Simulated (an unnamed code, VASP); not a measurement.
## HgSe: VASP and the unnamed code over several settings

```xyz
2
Lattice="0.0000 3.0790 3.0790 3.0790 0.0000 3.0790 3.0790 3.0790 0.0000" Properties=species:S:1:pos:R:3 pbc="T T T"
Hg    0.0000    0.0000    0.0000
Se    4.6185    4.6185    4.6185
```

Change from the starting cell: volume scaled by 1.04.

Single points on this cell with VASP 6.6.1 and the unnamed code. Each row is one pair of runs. Alike in all rows: spin: off; k mesh: 8 × 8 × 8; smearing: fermi-dirac, width 0.05 eV; VASP's potentials, cutoff: VASP PAW PBE potentials, release 64 (Hg, Se), 520 eV.

```csv
level,"unnamed code's potentials, cutoff","gap on the k mesh at the Fermi level (eV), VASP","gap on the k mesh at the Fermi level (eV), the unnamed code","pressure (GPa), VASP","pressure (GPa), the unnamed code"
PBE,"PseudoDojo standard (PBE files), 1170 eV",none,none,2.6,2.3
PBE,"unnamed-code PAW, 420 eV",none,none,2.6,2.4
PBE,"SPMS NC, 816 eV",none,none,2.6,2.3
PBEsol,"unnamed-code PAW, 420 eV",none,none,-0.3,-0.6
```

Pressure (GPa): the two programs differ by at most 0.31.

A gap of «none» marks a metal or a gap that the smearing closes.

Caveats: the PAW data sets were made with another functional, which shifts forces and pressure a little (VASP); the PAW data sets come from PBE, with cores solved anew for the run's functional, which leaves a small shift of forces and pressure (unnamed code).

Wall times: PBEsol single point in the unnamed code, 2.6 s on one thread. Between them, the runs used 1 to 2 threads of various Arm Neoverse and Intel Xeon processors. The times give a sense of scale, and aren't a controlled comparison. The hosts were shared, so the times are rough. The unnamed code was a development build.
